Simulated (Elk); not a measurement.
## Mo: Fourier components of the all-electron density

```
Mo
1.0
    -1.58381    1.58381    1.58381
     1.58381   -1.58381    1.58381
     1.58381    1.58381   -1.58381
Mo
1
Direct
  0.00000 0.00000 0.00000
```

Conventional cell: a = 3.168 Å, b = 3.168 Å, c = 3.168 Å, α = 90.00°, β = 90.00°, γ = 90.00°. Mo (atom 1) is surrounded by 8 Mo at 2.74 Å.

Structure from Materials Project entry mp-129 (possibly hypothetical), not relaxed further.

Level of theory: DFT, PBE, all-electron APW+lo, Dirac cores, scalar-relativistic bands in Elk 11.2.3 with local patches.

Sampling and basis: a Γ-centred 13×13×13 k mesh, Fermi–Dirac smearing of 0.0544 eV, R·Kmax = 8 on the mean sphere radius, lmax = 10, no spin polarisation; no run of a second program bears this one out, and levels, gaps and moments can depend on Elk's basis and start.

|F| is in electrons for the cell listed above (1 atom), for atoms at rest (no thermal factor, no anomalous dispersion); h k l refer to that cell's reciprocal vectors, one member of each set of equal d and |F|.

```csv
h k l,count,d (Å),sin θ/λ (1/Å),F modulus (e)
1 0 -1,12,2.2398,0.223,31.71
1 -1 1,6,1.5838,0.316,27.67
0 2 -1,24,1.2932,0.387,?
2 -2 0,12,1.1199,0.446,23.33
1 -1 -2,24,1.0017,0.499,21.82
1 1 -3,8,0.9144,0.547,?
1 0 2,48,0.8466,0.591,?
2 -2 2,6,0.7919,0.631,18.90
2 2 -1,24,0.7466,0.670,18.21
3 0 -3,12,0.7466,0.670,18.26
1 -3 -1,24,0.7083,0.706,17.58
1 -4 1,24,0.6753,0.740,17.02
```

**Question.** Fill in the row 0 2 -1.

**Answer.** |F| = 25.20 e.

**Question.** Fill in the row 1 0 2.

**Answer.** |F| = 19.80 e.

**Question.** Fill in the row 1 1 -3.

**Answer.** |F| = 20.79 e.

**Question.** What is F(000)?

**Answer.** The number of electrons in the cell, 42.

Cost: the Elk run behind this needed 25 s of wall time on one thread of Arm Neoverse V1. Launch command: `OMP_NUM_THREADS=1 elk`. The host was shared, so the time is rough.
